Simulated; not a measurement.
**YCrO4: single point with PBE**

The system is YCrO4.

```
CELL_PARAMETERS angstrom
-3.55600 3.55600 3.12550
3.55600 -3.55600 3.12550
3.55600 3.55600 -3.12550
ATOMIC_POSITIONS crystal
Y 0.75000 0.25000 0.50000
Y 0.00000 0.00000 0.00000
Cr 0.25000 0.75000 0.50000
Cr 0.50000 0.50000 0.00000
O 0.66800 0.85000 0.18200
O 0.60000 0.91800 0.68200
O 0.66800 0.48600 0.81800
O 0.23600 0.91800 0.31800
O 0.08200 0.76400 0.68200
O 0.15000 0.33200 0.81800
O 0.08200 0.40000 0.31800
O 0.51400 0.33200 0.18200
```

```json
{"Program": "unnamed code", "Task": "single point", "Functional": "PBE", "Potentials or basis": "built-in PAW", "Cutoff": "420 eV (not typed: the program's choice for these potentials)", "k mesh": "6 × 6 × 6", "Occupations": "fermi-dirac, width 0.05 eV", "Spin": "collinear spin, antiferromagnetic start", "Starting moments": "[0.0, 0.0, 3.0, -3.0, 0.0, 0.0, 0.0, 0.0, 0.0, 0.0, 0.0, 0.0] μB"}
```

```
Pressure               : 6.4 GPa
Largest force          : 1.531 eV/Å
Band gap on the k mesh : none (metal or under the smearing width)
Net moment             : 0.00 μB per cell
Absolute moment        : 1.92 μB per cell
Site moments           : Y -0.00, +0.00; Cr +0.63, -0.63; O -0.01, +0.01 μB
```

Forces in eV/Å, atoms in the order of the input:
```
Y    0.000  0.000  0.000
Y    0.000  0.000  0.000
Cr   0.000  0.000  0.000
Cr   0.000  0.000  0.000
O    1.117  0.000  1.046
O    0.000  1.117  1.046
O   -1.117  0.000  1.046
O    0.000 -1.117  1.046
O    1.117  0.000 -1.046
O    0.000 -1.117 -1.046
O   -1.117  0.000 -1.046
O    0.000  1.117 -1.046
```

Stress tensor (GPa, compression positive):
```
5.99 0.00 0.00
0.00 5.99 0.00
0.00 0.00 7.17
```

Levels at points of the mesh, in eV from the Fermi level:
Spin up:
| k point | band 46 | band 47 | band 48 | band 49 | band 50 | band 51 | band 52 | band 53 |
| --- | --- | --- | --- | --- | --- | --- | --- | --- |
| (0.00, 0.00, 0.00) | -3.18 | -3.18 | -2.79 | -0.52 | -0.08 | 0.78 | 1.03 | 1.14 |
| (0.00, 0.00, -0.50) | -3.53 | -3.17 | -3.16 | -0.16 | 0.12 | 0.76 | 1.03 | 1.39 |
| (0.00, -0.50, 0.00) | -3.58 | -2.96 | -2.94 | 0.05 | 0.07 | 0.84 | 1.08 | 1.32 |
| (-0.50, -0.50, -0.50) | -3.62 | -3.39 | -3.39 | -0.14 | 0.30 | 1.03 | 1.04 | 1.40 |
Spin down:
```csv
k point,band 46,band 47,band 48,band 49,band 50,band 51,band 52,band 53
"(0.00, 0.00, 0.00)",-3.18,-3.18,-2.79,-0.52,-0.08,0.78,1.03,1.14
"(0.00, 0.00, -0.50)",-3.53,-3.17,-3.16,-0.16,0.12,0.76,1.03,1.39
"(0.00, -0.50, 0.00)",-3.58,-2.96,-2.94,0.05,0.07,0.84,1.08,1.32
"(-0.50, -0.50, -0.50)",-3.62,-3.39,-3.39,-0.14,0.30,1.03,1.04,1.40
```

Run time: 32 s on 4 threads of Arm Neoverse V1, on a shared host, peak memory 0.8 GiB.

Caveat: the magnetic or orbital state may not be the lowest; the pressure holds a Pulay correction of +0.6 GPa for the finite cutoff; semilocal functionals often make such compounds metallic where correlation or magnetic order opens a gap, which also shifts bond lengths; forces of over 1 eV/Å show positions far from the minimum, so gaps and moduli don't describe the material at rest. With open d or f shells a metallic result of PBE can be an artefact of self-interaction; +U or a hybrid may open a gap.
